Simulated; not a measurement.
## PbF$_{4}$

```
CELL_PARAMETERS angstrom
-2.12350 2.12350 4.01500
2.12350 -2.12350 4.01500
2.12350 2.12350 -4.01500
ATOMIC_POSITIONS crystal
Pb 0.00000 0.00000 0.00000
F 0.24500 0.24500 0.00000
F 0.75500 0.75500 0.00000
F 0.50000 0.00000 0.50000
F 0.00000 0.50000 0.50000
```

Atom numbers follow the list: Pb1, F2, F3, F4, F5.

Conventional cell: a = 4.247 Å, b = 4.247 Å, c = 8.030 Å, α = 90.00°, β = 90.00°, γ = 90.00°. Around Pb (atom 1) lie 6 F at 1.97 to 2.12 Å. F (atom 2) is surrounded by 1 Pb at 1.97 Å. F (atom 4) has 2 Pb at 2.12 Å as nearest neighbours.

The cell comes from COD entry 1528583, which wasn't checked; take it as a given geometry.

No spin–orbit coupling, which matters for the heavy atoms here.

Methods: DFT, PBE, all-electron LAPW, scalar-relativistic; DFT, PBE, PAW with the program's default frozen-core files, scalar-relativistic.

For LAPW: a Γ-centred 7×7×7 k mesh, Fermi–Dirac smearing of 0.01 eV, basis error target 1 meV/atom, no spin polarisation. PAW takes a cutoff of 420 eV at this cell. The runs share mesh, smearing and spin set-up. Values come from LAPW unless marked.

```
Pressure at this cell                                                                                                  : 7.54 GPa
Band gap                                                                                                               : 2.22 eV, indirect from X (0, 0, 0.5) to Γ
Stress xx, yy, zz (compression positive)                                                                               : 7.86, 7.86, 6.92 GPa
Largest force                                                                                                          : 0.542 eV/Å on F2
Smallest direct gap on the path                                                                                        : 2.45 eV
Löwdin charges (with 0.15 e of the cell spilling out of the atomic basis, so their sizes and signs hang on that basis) : Pb1 1.91, F2 -0.42, F4 -0.46 e
Bader charges (from the PAW run)                                                                                       : Pb1 +2.46, F2 -0.57, F4 -0.66 e
Volume per atom                                                                                                        : 14.48 Å³
```

Time and hardware: of two timed runs behind this (inputs of 5 atoms), the shorter took 24 s of wall time and the longer 55 s, on 2 threads of Intel Xeon Platinum 8488C (Sapphire Rapids). Launch command: `dft run input.yaml --threads 2 --pin off --max-ram 6144MiB --backend cpu --events-out ev --progress --plain --runs-dir out`. The hosts were shared, so the times are rough. The program was a development build.
